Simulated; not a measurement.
ZrO₂ (P4_2/mnm) from a database of computed structures, relaxed with r2SCAN. Space group P4_2/mnm (No. 136), tetragonal; conventional cell a = 4.868 Å, c = 3.257 Å, 12.86 Å³ an atom. Zr has 6 O at 2.10–2.11 Å; O has 3 Zr at 2.10–2.11 Å.

The axes x, y and z are those of this cell:
```
CELL_PARAMETERS angstrom
4.86778 0.00000 0.00000
0.00000 4.86778 0.00000
0.00000 0.00000 3.25719
ATOMIC_POSITIONS crystal
Zr 0.00000 0.00000 0.00000
Zr 0.50000 0.50000 0.50000
O 0.69423 0.30577 0.00000
O 0.19423 0.19423 0.50000
O 0.80577 0.80577 0.50000
O 0.30577 0.69423 0.00000
```

Unstrained: The PBE gap is indirect, 3.619 eV (Γ to R), below the direct gap of 3.629 eV at Γ. Least and direct gap differ so little that the kind isn't settled. A second conduction valley, at Γ, lies only 11 meV higher, so their order isn't settled. With r2SCAN the gap is 4.128 eV and direct, at Γ. A second conduction valley, at R, lies only 9 meV higher, so their order isn't settled. The HSE06 gap is indirect, 5.209 eV (Γ to R), below the direct gap of 5.228 eV at Γ. Least and direct gap differ so little that the kind isn't settled. A second conduction valley, at Γ, lies only 19 meV higher, so their order isn't settled. Meshes: PBE 6×6×8, r2SCAN 6×6×8, HSE06 4×4×4. Strains are changes of length per length. After each strain the atoms were relaxed again with r2SCAN within the symmetry that the strain leaves, so tilts or polar shifts that break it weren't tested; points keep the names that they have in the unstrained zone. Calculated for a static, non-magnetic cell.

Q: Apply isotropic -3.97 % on every length. How far does the gap move, against the unstrained cell?

A: PBE: the gap goes from 3.619 to 4.008 eV (+0.389 eV); least and direct gap lie within 0.04 eV, so its kind isn't settled. r2SCAN: the gap goes from 4.128 to 4.534 eV (+0.406 eV). HSE06: the gap goes from 5.209 to 5.643 eV (+0.434 eV); the edges move from Γ → R to Γ; least and direct gap lie within 0.04 eV, so its kind isn't settled. The r2SCAN energy rises by 141.1 meV an atom.

Q: Apply uniaxial +2.06 % along x, other directions held. How far does the gap move, against the unstrained cell?

A: PBE: the gap goes from 3.619 to 3.519 eV (-0.100 eV); the R points, equivalent before, split by 69 meV, and the conduction bottom lies at those like (1/2, 0, 1/2). r2SCAN: the gap goes from 4.128 to 4.029 eV (-0.099 eV); the edges move from Γ to Γ → R [(1/2, 0, 1/2)]; the R points, equivalent before, split by 72 meV, and the conduction bottom lies at those like (1/2, 0, 1/2). HSE06: the gap goes from 5.209 to 5.098 eV (-0.111 eV); the R points, equivalent before, split by 78 meV, and the conduction bottom lies at those like (1/2, 0, 1/2). The r2SCAN energy rises by 4.3 meV an atom.

Q: Estimate what uniaxial +3.29 % along z, other directions held does to the gap.

A: PBE: the gap goes from 3.619 to 3.475 eV (-0.144 eV); the edges move from Γ → R to Γ; least and direct gap lie within 0.04 eV, so its kind isn't settled. r2SCAN: the gap goes from 4.128 to 3.964 eV (-0.164 eV). HSE06: the gap goes from 5.209 to 5.054 eV (-0.155 eV); the edges move from Γ → R to Γ; least and direct gap lie within 0.04 eV, so its kind isn't settled. The r2SCAN energy rises by 19.1 meV an atom.

The meshes of the hybrids are coarse, so their gaps aren't converged to the digits shown.

Wall-clock times with 6 atoms in the input: PBE single point (4 runs), 2 to 3.6 s each; r2SCAN single point (4 runs), 4.9 to 7.2 s each; HSE06 single point (4 runs), 32 to 48 s each. They ran on 4 threads of Arm Neoverse V2. Launch command: `dft run input.yaml --threads 4 --pin off --max-ram 4608MiB --backend cpu --events-out ev --progress --plain --runs-dir out`. Each time covers all that its run computed. The hosts were shared, so the times are rough. The program was a development build.
